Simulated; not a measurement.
# LaSb: from pressures at one cell to lattice constants

```cif
data_structure
_symmetry_space_group_name_H-M 'P 1'
_symmetry_Int_Tables_number 1
_cell_length_a 4.6403
_cell_length_b 4.6403
_cell_length_c 4.6403
_cell_angle_alpha 60.000
_cell_angle_beta 60.000
_cell_angle_gamma 60.000
_cell_volume 70.65
loop_
_atom_site_label
_atom_site_type_symbol
_atom_site_fract_x
_atom_site_fract_y
_atom_site_fract_z
_atom_site_occupancy
La1 La 0.00000 0.00000 0.00000 1
Sb1 Sb 0.50000 0.50000 0.50000 1
```

The runs use the primitive cell with vectors (0.000, 3.281, 3.281), (3.281, 0.000, 3.281), (3.281, 3.281, 0.000) Å, to which the k mesh refers.

Structure from Materials Project entry mp-1065 (possibly hypothetical), not relaxed further.

No spin–orbit coupling, which matters for the heavy atoms here.

All-electron LAPW, scalar-relativistic.

Numerical set-up: a Γ-centred 9×9×9 k mesh, Fermi–Dirac smearing of 0.05 eV, basis error target 0.25 meV/atom, no spin polarisation.

With r²SCAN, a Birch–Murnaghan fit over five volumes gives V0 = 35.35 Å³/atom, B0 = 55.1 GPa and B0′ = 4.03. At the listed cell (35.33 Å³/atom) the functionals give these pressures:

| functional | P (GPa) |
| --- | --- |
| r²SCAN | 0.04 |
| LDA | -3.87 |
| PBEsol | -2.58 |
| PBE | -0.29 |

Task: Taking the stiffness at this cell, B = B0 + B0′P = 55.2 GPa, to hold for all functionals, estimate each one's zero-pressure volume for this shape.

Result: Murnaghan's form from the cell, V0 = V (1 − B0′P/B)^(−1/B0′), gives LDA 33.21, PBEsol 33.84, PBE 35.14 Å³/atom, against 35.35 for r²SCAN; in length, LDA -2.1 %, PBEsol -1.4 %, PBE -0.2 % from r²SCAN. Each functional's own stiffness differs, by 20 to 30 % at times, and the shifts of volume are uncertain by as much.

Task: A second LDA run at V/V(cell) = 0.96 gives -1.90 GPa. Use both LDA points to improve its estimate.

Result: The mean modulus over that step is −ΔP/Δln V = 48 GPa. A Murnaghan curve with the same B0′ through both points has B0 = 60 GPa and V0 = 32.79 Å³/atom, which replaces the first estimate of 33.21.

Task: A second PBEsol run at V/V(cell) = 1.04 gives -4.25 GPa. Use both PBEsol points to improve its estimate.

Result: The mean modulus over that step is −ΔP/Δln V = 42 GPa. A Murnaghan curve with the same B0′ through both points has B0 = 56 GPa and V0 = 33.58 Å³/atom, which replaces the first estimate of 33.84.

Timing: 10 timed runs behind this (inputs of 2 atoms) took 14 to 63 s of wall time each (median 26 s), on one thread of Arm Neoverse V1 (where recorded). Launch command: `dft run input.yaml --threads 1 --pin off --max-ram 2048MiB --backend cpu --events-out ev --progress --plain --runs-dir out`. Some hosts were shared, and the program was a development build.
